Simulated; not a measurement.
## Compressing HfIr$_{3}$: a fit and a missing row

HfIr$_{3}$, Pm-3m, a = 3.968 Å. The structure is a COD entry; whether it is the stable form wasn't checked. The program: PBE, PAW, 420 eV, Γ-centred 10×10×10 mesh on 4 atoms, Gaussian smearing 0.10 eV; no spin polarisation. Symmetry fixes shape and atoms, so the cell is only scaled; pressure is positive in compression.

```tsv
V (Å³/atom)	P (GPa)
13.743	?
14.211	32.74
14.680	19.89
15.148	9.09
15.616	0.00
16.085	-7.64
16.553	-14.06
17.178	-21.03
```

Problem. Take V0 = 15.616 Å³/atom, fit the third-order Birch–Murnaghan form to the other rows, and predict the missing pressure.

Solution. With the Eulerian strain f = ½[(V0/V)^(2/3) − 1] and y = P/[3f(1 + 2f)^(5/2)], the form is the line y = B0 + 1.5 B0 (B0′ − 4) f. Rows (f, y): 0.03244, 287.5; 0.02103, 284.4; 0.01025, 281.0; -0.00977, 273.8; -0.01905, 271.1; -0.03079, 266.9. Means f = 0.0006850, y = 277.45; Σ(Δf)² = 0.003003, ΣΔfΔy = 0.9900; the slope is their ratio. y = 277.2 + 329.7 f GPa, so B0 = 277.2 GPa and B0′ = 4 + 2 × (329.7)/(3 × 277.2) = 4.79. At V = 13.743, f = 0.04446, y = 291.86 and P = 48.17 GPa. The run gave 48.03 GPa, so the fit is 0.14 GPa too high, a small miss on the scale of the series.

Spin–orbit coupling is left out, which can shift energies with elements as heavy as these.

Wall time of the runs with 4 atoms in the input, where recorded: PBE single point (7 runs), 5.2 to 7.2 s each; PBE cell relaxation, 32 s. They ran on one thread of Intel Xeon Platinum 8488C (Sapphire Rapids). The times give a sense of scale, and aren't a controlled comparison. The hosts were shared with other jobs. The program was a development build.
